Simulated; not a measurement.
Runs of the program on HfBe2. Symmetry: P6/mmm, No. 191, hexagonal system. The conventional cell has a = 3.780 Å, b = 3.780 Å, c = 3.170 Å, α = 90.00°, β = 90.00°, γ = 120.00°. Around Hf (site symmetry 6/mmm) lie 12 Be at 2.70 Å. Be (site symmetry -6m2) has 3 Be at 2.18 Å as nearest neighbours. The cell comes from a database or a generator and needn't be the stable form of this composition.

```tsv
task	level	cutoff (eV)	basis error allowed	pressure (GPa)
band structure	r2SCAN	192	0.002 eV/atom	-0.1
single point	PBEsol	208	0.001 eV/atom	-2.4
band structure	PBEsol	192	0.002 eV/atom	-2.4
band structure	LDA	192	0.002 eV/atom	(a)
```

Alike in all rows: potentials or basis all-electron LAPW, scalar-relativistic; no spin polarisation; cell as given; k mesh 8 × 8 × 8; smearing fermi-dirac 0.05 eV.

Problem. Estimate the missing entries.

Solution. (a) -6.1.

Not every run made on this cell is shown here.

Time and hardware: 4 timed runs behind this (inputs of 3 atoms) needed 6.6 to 12 s of wall time each, on 2 threads of AMD EPYC 7R43 (Zen 3) or Arm Neoverse V1. The hosts were shared, and the program was a development build.
